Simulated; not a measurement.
A run of the program is set up as follows.

The input input.yaml:

```yaml
crystal:
  lattice:
    - [6.015, -1.8465, 0.0]
    - [6.015, 1.8465, 0.0]
    - [-1.7803600742, 0.0, 6.1682021697]
  atoms:
    - { symbol: V, position: [0.098, 0.098, 0.7], spin: 2.0 }
    - { symbol: V, position: [0.902, 0.902, 0.3], spin: 2.0 }
    - { symbol: V, position: [0.195, 0.195, 0.275], spin: 2.0 }
    - { symbol: V, position: [0.805, 0.805, 0.725], spin: 2.0 }
    - { symbol: O, position: [0.262, 0.262, 0.627] }
    - { symbol: O, position: [0.738, 0.738, 0.373] }
    - { symbol: O, position: [0.066, 0.066, 0.405] }
    - { symbol: O, position: [0.934, 0.934, 0.595] }
    - { symbol: O, position: [0.137, 0.137, 0.009] }
    - { symbol: O, position: [0.863, 0.863, 0.991] }
    - { symbol: O, position: [0.358, 0.358, 0.271] }
    - { symbol: O, position: [0.642, 0.642, 0.729] }
hamiltonian:
  xc: pbe
  pseudopotentials: { kind: paw }
magnetization:
  spin_polarized: true
kpoints:
  mp_grid: { grid: [8, 8, 5] }
scf:
  occupations: { method: fermi_dirac, width: 0.05 }
basis:
  ecutwfc: "600 eV"
output:
  forces: true
  stress: true
  eigenvalues: true
```

Potentials or basis: built-in PAW.

Command:

```sh
$ dft run input.yaml --threads 2 --pin off --max-ram 5120MiB --backend cpu --events-out ev --progress --plain --runs-dir out
```

Q: What does it give for the site moments?

A: V +0.92, +0.62; O -0.02, -0.06, -0.07, -0.04 μB.

Q: Estimate the largest force.

A: 3.122 eV/Å.

Q: Estimate the net moment.

A: 4.00 μB per cell.

Q: Predict the pressure.

A: 4.1 GPa.

Stress tensor (GPa, compression positive):
```
 0.91  0.00  0.69
 0.00 -1.77  0.00
 0.69  0.00 13.04
```

Caveat: semilocal functionals often make such compounds metallic where correlation or magnetic order opens a gap, which also shifts bond lengths; forces of over 1 eV/Å show positions far from the minimum, so gaps and moduli don't describe the material at rest.

Timing: the PBE single point behind this (12 atoms in its input) took 3.4 min of wall time on 2 threads of Arm Neoverse V1, with a peak memory of 1.9 GiB. The host was shared, and the program was a development build.
